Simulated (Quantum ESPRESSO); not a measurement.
A calculation with Quantum ESPRESSO 7.5 of Cr (ASE script, Cartesian positions):

run.py

```python
import numpy as np
from ase.calculators.espresso import Espresso, EspressoProfile
from ase.io import read

atoms = read('Cr.xyz')
atoms.set_initial_magnetic_moments([3.0])

input_data = {
    'control': {'calculation': 'scf', 'prefix': 'pwscf', 'outdir': './tmp', 'tprnfor': True, 'tstress': True, 'disk_io': 'nowf'},
    'system': {'ecutwfc': 45.0, 'ecutrho': 360.0, 'nbnd': 16, 'occupations': 'smearing', 'smearing': 'fd', 'degauss': 0.00367493, 'nspin': 2},
    'electrons': {'conv_thr': 2e-10, 'electron_maxstep': 120, 'mixing_beta': 0.3},
}
pseudopotentials = {'Cr': 'cr_pbesol_v1.5.uspp.F.UPF'}
profile = EspressoProfile(command='mpirun -n 2 pw.x -nk 2', pseudo_dir='pseudo')
dft = Espresso(profile=profile, input_data=input_data, pseudopotentials=pseudopotentials, kpts=(12, 12, 12), koffset=(0, 0, 0))
atoms.calc = dft

print(f'energy {atoms.get_potential_energy():.8f} eV')
print('forces (eV/A)')
print(np.round(atoms.get_forces(), 6))
print('stress (eV/A^3, Voigt)')
print(np.round(atoms.get_stress(), 8))
print(f'Fermi level {dft.get_fermi_level():.4f} eV')
```

Contents of Cr.xyz:

```xyz
1
Lattice="-1.4844496776 1.4844496776 1.4844496776 1.4844496776 -1.4844496776 1.4844496776 1.4844496776 1.4844496776 -1.4844496776" Properties=species:S:1:pos:R:3 pbc="T T T"
Cr     0.0000000000      0.0000000000      0.0000000000
```

Potentials or basis: GBRV 1.5 PBEsol.

The run is started by

```bash
$ OMP_NUM_THREADS=1 python run.py
```

Problem. Write the same calculation in another form: native input, structure typed inline.

Solution. As run:

pw.in

```
&CONTROL
  calculation = 'scf'
  prefix = 'pwscf'
  outdir = './tmp'
  pseudo_dir = './pseudo'
  tprnfor = .true.
  tstress = .true.
  disk_io = 'low'
/
&SYSTEM
  ibrav = 0
  nat = 1
  ntyp = 1
  ecutwfc = 45
  ecutrho = 360
  nbnd = 16
  occupations = 'smearing'
  smearing = 'fd'
  degauss = 0.00367493
  nspin = 2
  starting_magnetization(1) = 0.2143
/
&ELECTRONS
  conv_thr = 2d-10
  electron_maxstep = 120
  mixing_beta = 0.3
/
ATOMIC_SPECIES
Cr    51.9961 cr_pbesol_v1.5.uspp.F.UPF
CELL_PARAMETERS angstrom
  -1.4844496776    1.4844496776    1.4844496776
   1.4844496776   -1.4844496776    1.4844496776
   1.4844496776    1.4844496776   -1.4844496776
ATOMIC_POSITIONS crystal
Cr     0.0000000000    0.0000000000    0.0000000000
K_POINTS automatic
12 12 12 0 0 0
```

The input pp_density.in:

```
&INPUTPP
  prefix = 'pwscf'
  outdir = './tmp'
  filplot = 'density.dat'
  plot_num = 0
/
&PLOT
  nfile = 1
  filepp(1) = 'density.dat'
  iflag = 3
  output_format = 6
  fileout = 'density.cube'
/
```

pp_potential.in

```
&INPUTPP
  prefix = 'pwscf'
  outdir = './tmp'
  filplot = 'potential.dat'
  plot_num = 11
/
&PLOT
  nfile = 1
  filepp(1) = 'potential.dat'
  iflag = 3
  output_format = 6
  fileout = 'potential.cube'
/
```

File pp_spin.in:

```
&INPUTPP
  prefix = 'pwscf'
  outdir = './tmp'
  filplot = 'spin.dat'
  plot_num = 6
/
&PLOT
  nfile = 1
  filepp(1) = 'spin.dat'
  iflag = 3
  output_format = 6
  fileout = 'spin.cube'
/
```

Potentials or basis: GBRV 1.5 PBEsol.

The run is started by

```bash
$ OMP_NUM_THREADS=1 mpirun -n 2 pw.x -nk 2 -in pw.in > pw.out
$ OMP_NUM_THREADS=1 mpirun -n 1 pp.x -in pp_density.in > pp_density.out
$ OMP_NUM_THREADS=1 mpirun -n 1 pp.x -in pp_potential.in > pp_potential.out
$ OMP_NUM_THREADS=1 mpirun -n 1 pp.x -in pp_spin.in > pp_spin.out
```

Both were run:

|  | ASE script, Cartesian positions | native input, structure typed inline |
| --- | --- | --- |
| Pressure | -32.4 GPa | -32.4 GPa |
| Band gap on the k mesh | none (metal or under the smearing width) | none (metal or under the smearing width) |
| Net moment | 0.00 μB per cell | 0.00 μB per cell |
| Absolute moment | 0.00 μB per cell | 0.00 μB per cell |
| Valence electrons inside the program's atomic spheres | Cr 12.31 | Cr 12.31 |

Keys that steer only the numerical path or the files written may differ.

Caveat: the starting moments collapsed, and a magnetic state may lie lower; the pressure on the cell as given is tens of GPa.

Of two timed runs behind this (PBEsol single point), the shorter needed 16 s of wall time and the longer 17 s, on 2 MPI ranks of Arm Neoverse V2. The hosts were shared with other jobs, which can slow a run.
